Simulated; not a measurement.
Crystal: AlAs.

```
CELL_PARAMETERS angstrom
0.00000 2.64846 2.64846
2.64846 0.00000 2.64846
2.64846 2.64846 0.00000
ATOMIC_POSITIONS crystal
As 0.00000 0.00000 0.00000
Al 0.50000 0.50000 0.50000
```

Measurements of this composition are mostly on another form, of space group No. 216.

Base run:

* Program: an electronic-structure code
* Functional: RPBE
* Potentials or basis: all-electron LAPW, scalar-relativistic
* Cutoff: 207 eV (chosen from the basis error)
* Basis error allowed: 0.001 eV/atom
* k mesh: 9 × 9 × 9
* Occupations: gaussian, width 0.1 eV
* Spin: no spin polarisation

Its results: band gap on the k mesh none (metal or under the smearing width); pressure 1.7 GPa.

Question: The run is repeated on the same cell with these changes: functional from RPBE to PBE. What comes out?

Answer: Band gap on the k mesh none (metal or under the smearing width); pressure 0.1 GPa.

PBE binds more tightly than RPBE, so the same cell stands under less pressure.

Wall times with 2 atoms in the input: PBE single point, 2.7 s; RPBE single point, 2.9 s. They ran on one thread of Intel Xeon 6975P-C (Granite Rapids). This isn't a like-for-like benchmark. The hosts were shared with other jobs. The program was a development build.
